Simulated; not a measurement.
ScAu$_{2}$: hydrostatic pressure series

Method: DFT PBEsol, scalar-relativistic, plane waves, PAW. Run with 420 eV cutoff, 16×16×16 k-mesh, Gaussian smearing of 0.10 eV, no spin polarisation.

The relaxed crystal:

```xyz
3
Lattice="-1.7556 1.7556 4.3410 1.7556 -1.7556 4.3410 1.7556 1.7556 -4.3410" Properties=species:S:1:pos:R:3 pbc="T T T"
Sc    0.0000    0.0000    0.0000
Au    0.0000    0.0000    5.7621
Au    0.0000    0.0000    2.9198
```

Cell and atoms are relaxed at each pressure within the symmetry of the start, at zero temperature, so transitions that lower the symmetry aren't seen. The k-mesh given is that at zero pressure and may differ at others. a, b and c are the lengths of the cell vectors above.

Spin–orbit coupling is left out, which can shift energies with elements as heavy as these.

| P (GPa) | V (Å³/atom) | V/V0 | a (Å) | b (Å) | c (Å) |
| --- | --- | --- | --- | --- | --- |
| -1 | 17.97 | 1.007 | 5.011 | 5.011 | 5.011 |
| 0 | 17.84 | 1.000 | 5.001 | 5.001 | 5.001 |
| 1 | 17.71 | 0.993 | 4.991 | 4.991 | 4.991 |
| 4 | 17.36 | 0.973 | 4.964 | 4.964 | 4.964 |
| 12 | 16.59 | 0.930 | 4.902 | 4.902 | 4.902 |
| 25 | 15.66 | 0.878 | 4.823 | 4.823 | 4.823 |

Q: What bulk modulus and pressure derivative fit these points?

A: A third-order Birch–Murnaghan fit gives B0 = 138 GPa and B0' = 5.0.

Timing: 6 of the runs behind this (inputs of 3 atoms) took 77 s to 2.8 min of wall time each (median 92 s), on one thread (processor not recorded). Among them: PBEsol cell relaxation, 2.8 min. The program was a development build.
